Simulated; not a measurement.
Geometry optimisation: input, command and trajectory.

```yaml
crystal:
  lattice:
    - [3.3073269435, -4.647843069, 0.0]
    - [3.304325765, 4.6457284421, 0.0]
    - [0.0, 0.0, 4.6774954673]
  atoms:
    - { symbol: Ti, position: [0.2613076137, 0.2620241371, 0.4633702505] }
    - { symbol: Ti, position: [0.254048728, 0.7685914807, 0.474086767] }
    - { symbol: Ti, position: [0.7386923863, 0.2379758629, 0.4633702505] }
    - { symbol: Ti, position: [0.745951272, 0.7314085193, 0.474086767] }
    - { symbol: Nb, position: [0.5057281247, 0.5002253206, -0.0219768203] }
    - { symbol: Nb, position: [0.4942718753, -0.0002253206, -0.0219768203] }
    - { symbol: Nb, position: [-0.001180108, 0.5067076506, -0.0145658755] }
    - { symbol: Nb, position: [0.001180108, -0.0067076506, -0.0145658755] }
    - { symbol: H, position: [0.0, 0.25, 0.7135694844] }
basis:
  ecutwfc: 420
kpoints:
  mp_grid: { grid: [6, 6, 6] }
hamiltonian:
  xc: pbe
scf:
  occupations: { method: gaussian, width: 0.1 }
output:
  forces: true
  stress: true
  eigenvalues: true
relax:
  adjacent_minimum: "off"
  f_tol: 0.025
  max_steps: 70
  cell: { stress_tol: 0.12 }
```

```bash
dft run input.yaml --threads 2 --pin off --max-ram 5120MiB --backend cpu --events-out ev --progress --plain --runs-dir out
```

Level of theory: DFT PBE, scalar-relativistic, plane waves, PAW.

Of 4 frames 4 are shown, positions in Å and forces in eV/Å; the SCF threshold varies from step to step. Steps run on the plane waves of an earlier cell, with a Pulay correction in the pressure. The basis is chosen afresh for the last frame, the zero of the energies, and can be on the way; energy and pressure step there, also at an unchanged geometry.

```xyz
9
Lattice="3.3073 -4.6478 0.0000 3.3043 4.6457 0.0000 0.0000 0.0000 4.6775" Properties=species:S:1:pos:R:3:forces:R:3 pbc="T T T" step=1 free_energy_over_end_meV_per_atom=0.21 pressure_GPa=0.15
Ti    1.7300    0.0028    2.1674    0.0410    0.0190    0.0240
Ti    3.3799    2.3899    2.2175   -0.0250   -0.0340    0.0200
Ti    3.2294   -2.3278    2.1674   -0.0410   -0.0190    0.0240
Ti    4.8839   -0.0691    2.2175    0.0250    0.0340    0.0200
Nb    3.3255   -0.0266   -0.1028    0.0120    0.0340   -0.0260
Nb    1.6340   -2.2983   -0.1028   -0.0120   -0.0340   -0.0260
Nb    1.6704    2.3595   -0.0681    0.0490   -0.0010   -0.0160
Nb   -0.0183   -0.0366   -0.0681   -0.0490    0.0010   -0.0160
H     0.8261    1.1614    3.3377    0.0000    0.0000   -0.0030
9
Lattice="3.2975 -4.6710 0.0000 3.2978 4.6712 0.0000 0.0000 0.0000 4.6746" Properties=species:S:1:pos:R:3:forces:R:3 pbc="T T T" step=2 free_energy_over_end_meV_per_atom=0.12 pressure_GPa=-0.21
Ti    1.7321    0.0046    2.1709   -0.0320   -0.0020   -0.0170
Ti    3.3663    2.3970    2.2199    0.0260    0.0130   -0.0100
Ti    3.2142   -2.3400    2.1709    0.0320    0.0020   -0.0170
Ti    4.8779   -0.0613    2.2199   -0.0260   -0.0130   -0.0100
Nb    3.3235   -0.0220   -0.1068   -0.0280   -0.0150    0.0090
Nb    1.6229   -2.3134   -0.1068    0.0280    0.0150    0.0090
Nb    1.6772    2.3708   -0.0728   -0.0670   -0.0130    0.0140
Nb   -0.0283   -0.0352   -0.0728    0.0670    0.0130    0.0140
H     0.8244    1.1678    3.3361    0.0000    0.0000    0.0080
9
Lattice="3.2998 -4.6643 0.0000 3.2992 4.6639 0.0000 0.0000 0.0000 4.6720" Properties=species:S:1:pos:R:3:forces:R:3 pbc="T T T" step=3 free_energy_over_end_meV_per_atom=0.00 pressure_GPa=0.00
Ti    1.7305    0.0043    2.1683   -0.0060    0.0020   -0.0050
Ti    3.3705    2.3947    2.2172    0.0020    0.0010   -0.0020
Ti    3.2189   -2.3366    2.1683    0.0060   -0.0020   -0.0050
Ti    4.8781   -0.0632    2.2172   -0.0020   -0.0010   -0.0020
Nb    3.3205   -0.0215   -0.1063    0.0060   -0.0030    0.0010
Nb    1.6290   -2.3109   -0.1063   -0.0060    0.0030    0.0010
Nb    1.6712    2.3689   -0.0707    0.0010   -0.0050    0.0050
Nb   -0.0216   -0.0370   -0.0707   -0.0010    0.0050    0.0050
H     0.8248    1.1660    3.3348    0.0000    0.0000    0.0000
9
Lattice="3.2998 -4.6643 0.0000 3.2992 4.6639 0.0000 0.0000 0.0000 4.6720" Properties=species:S:1:pos:R:3:forces:R:3 pbc="T T T" step=4 free_energy_over_end_meV_per_atom=0.00 pressure_GPa=0.00
Ti    1.7305    0.0043    2.1683   -0.0060    0.0020   -0.0050
Ti    3.3705    2.3947    2.2172    0.0020    0.0010   -0.0020
Ti    3.2189   -2.3366    2.1683    0.0060   -0.0020   -0.0050
Ti    4.8781   -0.0632    2.2172   -0.0020   -0.0010   -0.0020
Nb    3.3205   -0.0215   -0.1063    0.0060   -0.0030    0.0010
Nb    1.6290   -2.3109   -0.1063   -0.0060    0.0030    0.0010
Nb    1.6712    2.3689   -0.0707    0.0010   -0.0050    0.0050
Nb   -0.0216   -0.0370   -0.0707   -0.0010    0.0050    0.0050
H     0.8248    1.1660    3.3348    0.0000    0.0000    0.0000
```

It took 2.2 min on 2 threads of Arm Neoverse V2, with other jobs on the host, peak memory 0.77 GiB.